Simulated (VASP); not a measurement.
**ZrS: single point with PBE**

The system is ZrS.

```xyz
4
Lattice="3.5500 0.0000 0.0000 0.0000 3.5500 0.0000 0.0000 0.0000 6.3100" Properties=species:S:1:pos:R:3 pbc="T T T"
Zr    1.7750    0.0000    5.1111
Zr    0.0000    1.7750    1.1989
S     1.7750    0.0000    1.9561
S     0.0000    1.7750    4.3539
```

```
Program                : VASP 6.6.1
Task                   : single point
Functional             : PBE
Potentials or basis    : VASP PAW PBE potentials, release 64 (Zr_sv_GW, S_GW)
Cutoff                 : 450 eV
k mesh                 : 4 × 4 × 2
Occupations            : gaussian, width 0.02 eV
Spin                   : no spin polarisation
Further INCAR settings : ALGO = Normal; EDIFF = 1e-07; NBANDS = 26
```

* Pressure: -6.3 GPa
* Largest force: 0.699 eV/Å
* Band gap on the k mesh: none (metal or under the smearing width)

Forces on the atoms (eV/Å):
```
Zr   0.000  0.000  0.699
Zr   0.000  0.000 -0.699
S    0.000  0.000  0.212
S    0.000  0.000 -0.212
```

Stress tensor (GPa, compression positive):
```
-5.34  0.00  0.00
 0.00 -5.34  0.00
 0.00  0.00 -8.13
```

Levels at points of the mesh, in eV from the Fermi level:
| k point | band 15 | band 16 | band 17 | band 18 | band 19 | band 20 | band 21 | band 22 |
| --- | --- | --- | --- | --- | --- | --- | --- | --- |
| (0.00, 0.00, 0.00) | -2.95 | -2.95 | -2.64 | -1.40 | -0.60 | 0.67 | 0.72 | 0.72 |
| (0.50, 0.00, 0.00) | -4.51 | -4.51 | -0.41 | -0.41 | 0.85 | 0.85 | 0.93 | 0.93 |
| (0.50, 0.50, 0.00) | -4.23 | -4.23 | -1.56 | -1.56 | 0.93 | 0.93 | 3.19 | 3.19 |
| (0.00, 0.00, 0.50) | -2.80 | -2.80 | -2.46 | -1.68 | 0.73 | 0.73 | 0.75 | 1.24 |
| (0.50, 0.00, 0.50) | -4.39 | -4.39 | -0.50 | -0.50 | 1.34 | 1.34 | 1.77 | 1.77 |
| (0.50, 0.50, 0.50) | -4.53 | -4.53 | -1.48 | -1.48 | 2.58 | 2.58 | 3.14 | 3.14 |

Wall time 17 s on 1 thread of Intel(R) Xeon(R) 6975P-C (Granite Rapids) (shared host), peak memory 0.2 GiB.

Caveat: the k mesh is coarse (spacing up to 0.50 Å⁻¹), so the values aren't converged.
